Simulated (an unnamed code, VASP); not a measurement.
# SiRu in VASP and in the unnamed code

```
CELL_PARAMETERS angstrom
3.00937 0.00000 0.00000
0.00000 3.00937 0.00000
0.00000 0.00000 3.00937
ATOMIC_POSITIONS crystal
Si 0.45845 0.50000 0.50000
Ru 0.01155 0.00000 0.00000
```

Change from the starting cell: mode 4 frozen in at -0.122 Å, equal normal strain along x, y and z +0.0250.

Alike in both runs: task single point; functional PBE; k mesh 16 × 16 × 16; occupations gaussian, width 0.15 eV; no spin polarisation.

```csv
,VASP,unnamed code
version,VASP 6.6.1,unnamed code
potentials or method,"VASP PAW PBE potentials, release 64 (Si, Ru_pv)","scalar-relativistic, plane waves, PAW"
plane-wave cutoff (eV),520,420
valence electrons in the cell,18,20
```

The unnamed code gave:

* gap on the k mesh at the Fermi level (eV): none
* pressure (GPa): -13.9
* largest component of the traceless stress (GPa): 0.06
* rms of the force components (eV/Å): 0.223

What did VASP give for the same quantities?

gap on the k mesh at the Fermi level (eV): none; pressure (GPa): -14.0; largest component of the traceless stress (GPa): 0.07; rms of the force components (eV/Å): 0.227.

Atom by atom the forces differ by 0.004 eV/Å (rms over components). A gap of «none» marks a metal or a gap that the smearing closes. The two sets of potentials don't hold the same shells in valence.

Run times:

|  | VASP | unnamed code |
| --- | --- | --- |
| wall time | not given | 13 s |
| run on | 1 core | 1 thread |
| processor | Intel Xeon Platinum 8488C (Sapphire Rapids) | Arm Neoverse V1 |
| launch command | `mpirun -np 1 vasp_std > vasp.out` | `dft run input.yaml --threads 1 --pin off --max-ram 2048MiB --backend cpu --events-out ev --progress --plain --runs-dir out` |

Each run was timed once on a shared host, so it is rough. A time includes anything else that the run computed. The unnamed code was a development build. These times show the scale of the cost.
